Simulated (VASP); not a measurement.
Runs of VASP 6.6.1 on MnSn2. The structure is tetragonal, space group I4/mcm (No. 140). Conventional cell: a = 6.659 Å, b = 6.659 Å, c = 5.447 Å, α = 90.00°, β = 90.00°, γ = 90.00°. Sn (site symmetry m2m) has 4 Mn at 2.84 Å and 3 Sn at 3.06 to 3.19 Å as nearest neighbours. Mn (site symmetry 422) has 2 Mn at 2.72 Å and 8 Sn at 2.84 Å as nearest neighbours. 

```tsv
task	level	cell	k mesh	cutoff (eV)	smearing	gap on the mesh (eV)	pressure (GPa)	moment (μB)	relaxed volume (Å³/atom)	largest force (eV/Å)
relaxation of cell and atoms	RPBE+D3	relaxed	5 × 5 × 5	600	fermi-dirac 0.05 eV	none	0.0	(b)	19.70	-
single point	PBE	as given	6 × 6 × 6	520	gaussian 0.014 eV	none	-0.9	(a)	-	0.18
single point	PBE	as given	6 × 6 × 6	520	gaussian 0.013 eV	none	-0.9	4.55	-	0.18
relaxation of cell and atoms	PBEsol+rVV10	relaxed	5 × 5 × 5	600	fermi-dirac 0.05 eV	none	0.1	3.99	18.60	0.01
relaxation of cell and atoms	optB88-vdW	relaxed	5 × 5 × 5	600	fermi-dirac 0.05 eV	none	0.0	4.24	19.79	-
```

Alike in all rows: potentials or basis VASP PAW PBE potentials, release 64 (Sn_d, Mn_pv); spin collinear, ferromagnetic start.

Q: Estimate the missing entries.

A: (a) 4.56; (b) 4.49.

Caveats: the PAW data sets were made with another functional, which shifts forces and pressure a little (some runs); pairwise dispersion overbinds metals, which lowers pressure and volume (some runs).

A k mesh can miss the band edges, and the runs leave out spin-orbit coupling on Sn.

A gap of «none» marks a metal or a gap under the smearing width.

Time and hardware: 5 timed runs behind this (inputs of 6 atoms) needed 3.4 to 37 min of wall time each (median 11 min), on one MPI rank of Intel Xeon 6975P-C (Granite Rapids) or Intel Xeon Platinum 8375C (Ice Lake). Of these: PBE single point (2 runs), 3.4 to 11 min each; RPBE+D3 cell relaxation, 11 min; optB88-vdW cell relaxation, 37 min. Launch command: `mpirun -np 1 vasp_std > vasp.out`. This isn't a like-for-like benchmark. The hosts were shared with other jobs.
